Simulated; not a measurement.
Input and command of a calculation (plane waves; scalar-relativistic PAW potentials unless the input names others):

```yaml
crystal:
  lattice:
    - [3.9189620425, 0.0, 0.0]
    - [0.0, 3.9189620425, 0.0]
    - [0.0, 0.0, 5.7098992105]
  atoms:
    - { symbol: Na, position: [0.5, 0.5, 0.5] }
    - { symbol: C, position: [0.0, 0.0, 0.6351176287] }
    - { symbol: C, position: [0.0, 0.0, 0.3648823713] }
    - { symbol: Au, position: [0.0, 0.0, 0.0] }
basis:
  ecutwfc: 420
kpoints:
  mp_grid: { grid: [8, 8, 6] }
hamiltonian:
  xc: pbe
  hubbard: { sites: [{ species: Au, l: d, u_eff: 6.0 }], double_counting: fll }
scf:
  occupations: { method: gaussian, width: 0.02 }
output:
  forces: true
  eigenvalues: true
  stress: true
```

```bash
dft run input.yaml --threads 1 --pin off --max-ram 1331MiB --backend cpu --events-out ev --progress --plain --runs-dir out
```

Abridged log:
```
Basis set: ecut = 420 eV, 1723 PW (Γ), exchange–correlation on 54×54×80 points (8 copies of the dense FFT grid, shifted against one another)
Bands: 22, of which v1, the nominal top of the filled ones, is band 18 counted from 1 (17 counted from 0)
Symmetry: 16 space group operations
k-points: 60 of 384
SCF iter   1: F=—  HF=-15136.770371 eV  |F-HF|=—  |Δ(HF+E_count)|=         —  Δρ=8.98e-2  dr2=1.30e1  ethr=3.10e-3  ⟨swp⟩=5.1  Hψ=5122  notcnv=0
SCF iter   2: F=—  HF=-15133.847155 eV  |F-HF|=—  |Δ(HF+E_count)|=    2.92e0  Δρ=2.93e-2  dr2=1.19e0  ethr=3.10e-3  ⟨swp⟩=3.1  Hψ=3288  notcnv=0  defer=1
SCF iter   3: F=—  HF=-15133.516872 eV  |F-HF|=—  |Δ(HF+E_count)|=   3.30e-1  Δρ=1.39e-2  dr2=4.04e-1  ethr=3.10e-3  ⟨swp⟩=2.2  Hψ=2026  notcnv=0
SCF iter   4: F=—  HF=-15133.355981 eV  |F-HF|=—  |Δ(HF+E_count)|=   1.61e-1  Δρ=3.29e-3  dr2=3.47e-2  ethr=1.12e-3  ⟨swp⟩=3.0  Hψ=2006  notcnv=0
SCF iter   5: F=—  HF=-15133.345925 eV  |F-HF|=—  |Δ(HF+E_count)|=   1.01e-2  Δρ=1.99e-3  dr2=4.73e-3  ethr=9.64e-5  ⟨swp⟩=2.7  Hψ=2849  notcnv=0
SCF iter   6: F=—  HF=-15133.346643 eV  |F-HF|=—  |Δ(HF+E_count)|=   7.18e-4  Δρ=5.40e-4  dr2=2.79e-4  ethr=1.32e-5  ⟨swp⟩=2.2  Hψ=2416  notcnv=0
SCF iter   7: F=—  HF=-15133.347070 eV  |F-HF|=—  |Δ(HF+E_count)|=   4.27e-4  Δρ=1.53e-4  dr2=3.82e-5  ethr=7.76e-7  ⟨swp⟩=2.0  Hψ=2380  notcnv=0
SCF iter   8: F=—  HF=-15133.347152 eV  |F-HF|=—  |Δ(HF+E_count)|=   8.20e-5  Δρ=5.04e-5  dr2=3.63e-6  ethr=1.06e-7  ⟨swp⟩=2.1  Hψ=1998  notcnv=0
SCF iter   9: F=—  HF=-15133.347161 eV  |F-HF|=—  |Δ(HF+E_count)|=   9.22e-6  Δρ=1.30e-5  dr2=1.93e-7  ethr=1.01e-8  ⟨swp⟩=2.0  Hψ=1829  notcnv=0
SCF iter  10: F=-15133.347161 eV  HF=-15133.347161 eV  |F-HF|=2.28e-8  |Δ(HF+E_count)|=   3.72e-7  Δρ=6.24e-6  dr2=4.04e-8  ethr=2.78e-10  ⟨swp⟩=6.7  Hψ=6103  notcnv=0
SCF 1 converged in 10 iterations: F = -15133.347161 eV  dr2 = 4.04e-8
SCF converged after 10 iterations
Free energy (F): -15133.347161 eV
Harris-Foulkes:  -15133.347161 eV  (|F-HF|=2.28e-8)
Internal energy: -15133.347161 eV  (E = F + TS)
E sigma→0 (E₀):  -15133.347161 eV
Fermi energy:    3.975948 eV
--- Forces (eV/Å), atoms counted from 1 ---
  atom   1  Na     0.00000000     0.00000000     0.00000000
  atom   2  C      0.00000000     0.00000000    -9.93608193
  atom   3  C      0.00000000     0.00000000     9.93608193
  atom   4  Au     0.00000000     0.00000000     0.00000000
--- Stress (GPa, compression-positive) ---
       -0.648932       0.000000       0.000000
        0.000000      -0.648932       0.000000
        0.000000       0.000000     -36.603301
  P = ⅓ Tr σ = -12.6337 GPa (-126.337 kbar)
Occupation matrices written to <dir>
```

Apart from outputs and empty bands, the input differs from a reference run on usual settings in hamiltonian.hubbard: not typed → {"sites": [{"species": "Au", "l": "d", "u_eff": 6.0}], "double_counting": "fll"}. The reference, at the same geometry (not necessarily relaxed), gave pressure -14.70 GPa, largest force 8.826 eV/Å, gap on the mesh 0.57 eV. This run converged in 10 SCF iterations (reference: 7) with an energy at zero smearing 271 meV/atom above the reference's (the Hamiltonian itself differs), pressure -12.63 GPa, largest force 9.936 eV/Å, gap on the mesh 0.96 eV.

Time and hardware: of two timed runs behind this (inputs of 4 atoms), the shorter took 11 s of wall time and the longer 20 s, on one thread (processor not recorded). For example: PBE single point, 11 s. The program was a development build.
